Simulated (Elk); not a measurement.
**TiSi: equation of state with PBEsol**

Crystal: TiSi.

```
CELL_PARAMETERS angstrom
3.79895 0.00000 0.00000
0.00000 1.80670 2.13948
0.00000 -1.80670 2.13948
ATOMIC_POSITIONS crystal
Ti 0.00000 0.04484 0.04484
Si 0.50000 0.55666 0.55666
```

The cell comes from a database or a generator and needn't be the stable form of this composition.

```
Program                                   : Elk 11.2.3 (patched build)
Task                                      : equation of state
Functional                                : PBEsol
Potentials or basis                       : APW+lo converged
rgkmax                                    : 10
k mesh                                    : 7 × 10 × 10
Occupations                               : fermi-dirac, width 0.05 eV
Spin                                      : no spin polarisation
Local orbitals added to the species files : ["Si d"]
Muffin-tin radii                          : Ti 2.4, Si 2.2 bohr
gmaxvr                                    : 20
lmaxapw                                   : 10
lmaxo                                     : 10
nrmtscf                                   : 1.5
nxlo                                      : 2
lorbcnd                                   : yes
nempty                                    : 8
epspot                                    : 1e-06
epsengy                                   : 1e-05
maxscl                                    : 120
tforce                                    : yes
```

* Equilibrium volume: 14.22 Å³/atom
* Bulk modulus at fixed shape and positions: 147 GPa
* Pressure derivative of the bulk modulus: 4.0

Energy against volume, from the lowest point:
| volume (Å³/atom) | energy (meV/atom) |
| --- | --- |
| 13.803 | 5.37 |
| 14.097 | 0.00 |
| 14.391 | 0.44 |
| 14.684 | 6.14 |
| 14.978 | 16.59 |
| 15.272 | 31.31 |
| 15.566 | 49.86 |

All runs of the series together: 55 min on 2 threads of Arm Neoverse V1 (shared host).

Caveat: the cell was scaled at fixed shape and fractional positions, which overstates the stiffness of a crystal with free parameters, most of all of layers and chains.
